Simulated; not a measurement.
Crystal: Sb2Ru.

```
Sb Ru
1.0
     5.95140    0.00000    0.00000
     0.00000    6.67430    0.00000
     0.00000    0.00000    3.17900
Sb Ru
4 2
Direct
  0.31880 0.85900 0.50000
  0.68120 0.14100 0.50000
  0.81880 0.64100 0.00000
  0.18120 0.35900 0.00000
  0.50000 0.50000 0.50000
  0.00000 0.00000 0.00000
```

```yaml
Program: an electronic-structure code
Task: relaxation of cell and atoms
Functional: RPBE
Potentials_or_basis: built-in PAW
Cutoff: "420 eV (not typed: the program's choice for these potentials)"
k_mesh: 5 × 4 × 8
Occupations: fermi-dirac, width 0.05 eV
Spin: no spin polarisation
```

At the start: volume 21.05 Å³/atom.

Task: How do energy, volume and symmetry change on relaxing?

Result: It ends after 6 steps and the volume is 22.27 Å³/atom (+5.8 %); space group Pnnm (No. 58, to 0.05 Å).

Step by step:
| step | energy change (eV) | largest force (eV/Å) | volume (Å³) |
| --- | --- | --- | --- |
| 1 | 0.0000 | 0.1565 | 126.27 |
| 2 | -0.1492 | 0.0552 | 134.45 |
| 3 | -0.1517 | 0.0091 | 133.65 |
| 4 | -0.1518 | 0.0140 | 133.57 |
| 5 | -0.1519 | 0.0022 | 133.62 |
| 6 | -0.1545 | 0.0024 | 133.62 |

Final structure:
```xyz
6
Lattice="6.0583 0.0000 0.0000 0.0000 6.7889 0.0000 0.0000 0.0000 3.2488" Properties=species:S:1:pos:R:3 pbc="T T T"
Sb    1.9238    5.8238    1.6244
Sb    4.1345    0.9651    1.6244
Sb    4.9530    4.3596    0.0000
Sb    1.1053    2.4293    0.0000
Ru    3.0292    3.3945    1.6244
Ru    0.0000    0.0000    0.0000
```

Caveat: the plane-wave basis is chosen anew once the cell has moved, so the energies of steps on either side of that aren't comparable; the PAW data sets come from PBE, with cores solved anew for the run's functional, which leaves a small shift of forces and pressure.

Cost: the RPBE cell relaxation behind this (6 atoms in its input) needed 82 s (wall time) on 2 threads of Arm Neoverse V1, with a peak memory of 0.56 GiB. Launch command: `dft run input.yaml --threads 2 --pin off --max-ram 5632MiB --backend cpu --events-out ev --progress --plain --runs-dir out`. The host was shared, so the time is rough. The program was a development build.
